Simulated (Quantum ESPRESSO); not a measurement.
HfTe2:

```xyz
3
Lattice="3.9924 0.0000 0.0000 -1.9962 3.4575 0.0000 0.0000 0.0000 7.0324" Properties=species:S:1:pos:R:3 pbc="T T T"
Hf    0.0000    0.0000    0.0000
Te    1.9962    1.1525    5.2933
Te    0.0000    2.3050    1.7391
```

The cell is a database's computed one.

```yaml
Program: Quantum ESPRESSO 7.5
Task: single point
Functional: PBE
Potentials_or_basis: SSSP 1.3 efficiency PBE
Cutoff: 816 eV
Density_cutoff: 5987 eV
k_mesh: 8 × 8 × 4
Occupations: fermi-dirac, width 0.05 eV
Spin: no spin polarisation
```

On this cell: pressure 0.7 GPa; largest force 0.227 eV/Å; band gap on the k mesh none (metal or under the smearing width).

The same run follows on a disturbed copy (atoms moved at random, drawn with an rms of 0.05 Å):

```
CELL_PARAMETERS angstrom
3.99240 0.00000 0.00000
-1.99620 3.45752 0.00000
0.00000 0.00000 7.03236
ATOMIC_POSITIONS crystal
Hf 0.00055 0.00536 0.00277
Te 0.66977 0.34223 0.74545
Te 0.32348 0.67180 0.24820
```

What changes?

The energy (extrapolated to zero smearing) moves by +2.7 meV/atom; pressure -0.2 GPa; largest force 0.495 eV/Å; band gap on the k mesh none (metal or under the smearing width).

Forces on the atoms (eV/Å):
```
Hf  -0.086  0.020 -0.487
Te  -0.067 -0.034  0.271
Te   0.153  0.014  0.216
```

Stress tensor (GPa, compression positive):
```
-0.44 -0.24  0.61
-0.24 -0.35  0.14
 0.61  0.14  0.05
```

Caveats: this functional lacks dispersion, which binds the layers, so the pressure and a relaxed spacing across them are unreliable (some runs).

Of two timed runs behind this (PBE single point; inputs of 3 atoms), the shorter took 1.7 min of wall time and the longer 5.3 min, on one thread of AMD EPYC 7R43 (Zen 3). Launch command of the longer: `OMP_NUM_THREADS=1 pw.x -in pw.in > pw.out`. The hosts were shared with other jobs.
